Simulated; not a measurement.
TaRu under pressure

The calculation used DFT r2SCAN, scalar-relativistic, plane waves, PAW. Settings: 500 eV cutoff, 14×14×14 k-mesh, Gaussian smearing of 0.10 eV, no spin polarisation.

The relaxed crystal:

```
CELL_PARAMETERS angstrom
3.15486 0.00000 0.00000
0.00000 3.15486 0.00000
0.00000 0.00000 3.15486
ATOMIC_POSITIONS crystal
Ta 0.50000 0.50000 0.50000
Ru 0.00000 0.00000 0.00000
```

Cell and atoms are relaxed at each pressure within the symmetry of the start, at zero temperature, so transitions that lower the symmetry aren't seen. The k-mesh given is that at zero pressure and may differ at others. a, b and c are the lengths of the cell vectors above.

Spin–orbit coupling is left out, which can shift energies with elements as heavy as these.

```csv
P (GPa),V (Å³/atom),V/V0,a (Å),b (Å),c (Å)
-3,15.88,1.011,3.167,3.167,3.167
0,15.70,1.000,3.155,3.155,3.155
3,15.53,0.989,3.143,3.143,3.143
8,15.26,0.972,3.125,3.125,3.125
15,14.93,0.951,3.102,3.102,3.102
30,14.31,0.912,3.059,3.059,3.059
60,13.37,0.852,2.990,2.990,2.990
```

Problem. What bulk modulus and pressure derivative fit these points?

Solution. A third-order Birch–Murnaghan fit gives B0 = 268 GPa and B0' = 4.1.

Cost: 7 of the runs behind this (inputs of 2 atoms) needed 27 to 45 s of wall time each (median 28 s), on one thread of Arm Neoverse V2 or Intel Xeon Platinum 8259CL (Skylake/Cascade Lake). Of these: r2SCAN cell relaxation, 45 s. The hosts were shared with other jobs. The program was a development build.
